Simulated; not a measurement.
Working through a calculation of the dielectric tensor and Born charges of SrZrO₃, space group P4mm

With the program's Python interface.

Run as a notebook:

```python
from dataclasses import dataclass

import dft as az
from ase import Atoms
import numpy as np


@dataclass
class Options:
    xc: str = "PBEsol"
    dispersion: str = "d3bj"
    cutoff_ev: int = 630
    kgrid: tuple[int, ...] = (5, 5, 5)
    max_scf: int = 200
    n_empty: int = 12
    smearing: str = "fixed"
```

```python
settings = Options()

atoms = Atoms(
    ["Sr", "Zr", "O", "O", "O"],
    scaled_positions=[
        [0.5, 0.5, 0.558984],
        [0.0, 0.0, 0.004599],
        [0.0, 0.0, 0.479002],
        [0.5, 0.0, 0.950708],
        [0.0, 0.5, 0.950708],
    ],
    cell=[
        [4.176861, 0.0, 0.0],
        [0.0, 4.176861, 0.0],
        [0.0, 0.0, 4.274988],
    ],
    pbc=True,
)
xtal = az.Crystal.from_ase(atoms)
```

```python
[site.symbol for site in xtal.resolved().sites]
```

    ['Sr', 'Zr', 'O', 'O', 'O']

```python
# an insulator: whole occupations
setup = (
    xtal.calculation()
    .functional(settings.xc, dispersion=settings.dispersion)
    .basis(settings.cutoff_ev, density_ratio=8)
    .kpoints(*settings.kgrid)
    .scf(max_iterations=settings.max_scf, extra_bands=settings.n_empty)
    .occupations(settings.smearing)
    .dielectric()
)
result = setup.run(threads=1, pin="off")
response = result.dielectric
eps = np.asarray(response.eps_inf)
```

```python
values = np.linalg.eigvalsh(eps)
print("principal values of eps_inf:", np.round(values, 3))
print("refractive indices:", np.round(np.sqrt(values), 3))
for site, z in zip(result.lattice.sites, response.zstar_e):
    print(f"{site.symbol:2s} Z* trace/3 = {np.trace(z) / 3:+.3f} e")
print(f"charge neutrality missed by {response.zstar_sum_residual_pre_e:.4f} e before the sum rule")
```

    principal values of eps_inf: [4.477 4.573 4.573]
    refractive indices: [2.116 2.138 2.138]
    Sr Z* trace/3 = +2.526 e
    Zr Z* trace/3 = +5.742 e
    O  Z* trace/3 = -2.680 e
    O  Z* trace/3 = -2.794 e
    O  Z* trace/3 = -2.794 e
    charge neutrality missed by 0.0090 e before the sum rule

These settings explore the input space; cutoff and mesh may be short of convergence. Spin is left out of this run. The Fermi level of a run with fixed occupations marks the highest occupied state on its mesh, not mid-gap. Averages over directions belong to no single polarisation, least of all in layered crystals. Pressure is positive in compression. The structure comes from a database of computed cells and needn't be a stable or known phase. This is the electronic (clamped-ion) response; a semilocal gap that is too small tends to raise it. The typed mesh is that of the SCF; the response is solved on denser meshes that the run picks. Finished in 2.3 min on 1 thread of Arm Neoverse V1 (shared host), peak memory 1 GiB.
